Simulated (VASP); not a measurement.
Wanted: the native input for a VASP 6.6.1 run.

- Task: relaxation of cell and atoms
- Functional: PBEsol
- Potentials or basis: VASP PAW PBE potentials, release 64 (Cs_sv, I)
- Cutoff: 600 eV
- k mesh: 6 × 6 × 6
- Occupations: gaussian, width 0.02 eV
- Spin: no spin polarisation
- Dipole correction: no
- Further INCAR settings: ALGO = Fast; EDIFF = 1e-07; IBRION = 2; EDIFFG = -0.005; NSW = 100; ISIF = 3

The structure of CsI lies in POSCAR:

```
CsI
1.0
    0.0000000000      3.9050812520      3.9050812520
    3.9050812520      0.0000000000      3.9050812520
    3.9050812520      3.9050812520      0.0000000000
Cs I
1 1
Direct
    0.0000000000      0.0000000000      0.0000000000
    0.5000000000      0.5000000000      0.5000000000
```

The cell comes from a database or a generator and needn't be the stable form of this composition.

The input as run:

INCAR

```
PREC = Accurate ; ENCUT = 600
EDIFF = 1E-7 ; ISMEAR = 0
SIGMA = 0.02 ; LREAL = False
LASPH = True ; NELM = 100
ALGO = Fast ; ISIF = 3
LWAVE = False ; LCHARG = False
GGA = PS ; IBRION = 2
NSW = 100 ; EDIFFG = -0.005
```

KPOINTS

```
Automatic mesh
0
Gamma
  6 6 6
```

Potentials or basis: VASP PAW PBE potentials, release 64 (Cs_sv, I).

The run is started by

```sh
$ cat potpaw_PBE.64/Cs_sv/POTCAR potpaw_PBE.64/I/POTCAR > POTCAR
$ mpirun -np 1 vasp_std > vasp.out
```

Results of the run:

| Item | Value |
| --- | --- |
| Relaxed volume | 55.86 Å³/atom |
| Relaxed cell | a = 5.406 Å, b = 5.406 Å, c = 5.406 Å, α = 60.00°, β = 60.00°, γ = 60.00° |
| Space group after relaxing (to 0.05 Å) | Fm-3m (No. 225) |
| Energy gained by relaxing | 6.6 meV/atom |
| Ionic steps | 4 |
| Pressure after relaxing | 0.0 GPa |
| Band gap on the k mesh | 3.89 eV, direct |

Caveat: the PAW data sets were made with another functional, which shifts forces and pressure a little; spin-orbit coupling is left out, which moves the levels of the heavy elements.

Wall time 3 min on 1 thread of Intel(R) Xeon(R) Platinum 8259CL CPU @ 2.50GHz (Skylake/Cascade Lake) (shared host), peak memory 0.34 GiB.
